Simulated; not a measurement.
**Field gradients against strain in BAs**

```xyz
2
Lattice="0.0000 2.3885 2.3885 2.3885 0.0000 2.3885 2.3885 2.3885 0.0000" Properties=species:S:1:pos:R:3 pbc="T T T"
B     0.0000    0.0000    0.0000
As    3.5827    3.5827    3.5827
```

Atom numbers follow the list: B1, As2.

Conventional cell: a = 4.777 Å, b = 4.777 Å, c = 4.777 Å, α = 90.00°, β = 90.00°, γ = 90.00°. B (atom 1) is surrounded by 4 As at 2.07 Å. As (atom 2) is surrounded by 4 B at 2.07 Å.

The cell comes from COD entry 9008833, which wasn't checked; take it as a given geometry.

Computed with DFT, LDA, all-electron PAW with datasets made for the crystal, scalar-relativistic.

The runs use a Γ-centred 15×15×15 k mesh, Fermi–Dirac smearing of 0.03 eV, cutoff 260 eV (chosen by the program for this cell), no spin polarisation.

The strain is applied along the Cartesian axes of the cell as listed (γ is the engineering shear, twice εxy = εyz = εzx). Fractional coordinates are held (clamped ions).

The columns are Cartesian components of the electric field gradient at the nuclei, in 10²¹ V/m².

Only quantities that a quadratic follows smoothly over the whole series are listed; rougher ones are left out.

| γ | Vxy at B1 | Vxy at As2 |
| --- | --- | --- |
| -0.0300 | -0.16 | -1.90 |
| -0.0100 | -0.05 | -0.62 |
| 0.0000 | 0.00 | 0.00 |
| 0.0100 | 0.05 | 0.60 |
| 0.0200 | 0.11 | 1.18 |
| 0.0300 | 0.16 | 1.74 |

Question: Fit the series and give the gradient–strain slopes.

Answer: Least-squares fits y = p0 + p1 x + p2 x² to the rows give Vxy at B1: p1 = 5.33, p2 = -3.1e-14; Vxy at As2: p1 = 60.7, p2 = -88. The slopes p1 are in 10²¹ V/m² per unit strain, for clamped ions.

Question: One run, at γ = -0.0200, is withheld. Predict its row.

Answer: The fits give -0.11, -1.25; the run gave -0.11, -1.25.

Time and hardware: 7 timed runs behind this (inputs of 2 atoms) took 7.6 to 21 s of wall time each (median 20 s), on one thread of Arm Neoverse V2 or Intel Xeon 6975P-C (Granite Rapids). Launch command: `dft run input.yaml --threads 1 --pin off --max-ram 3072MiB --backend cpu --events-out ev --progress --plain --runs-dir out`. The hosts were shared, and the program was a development build.
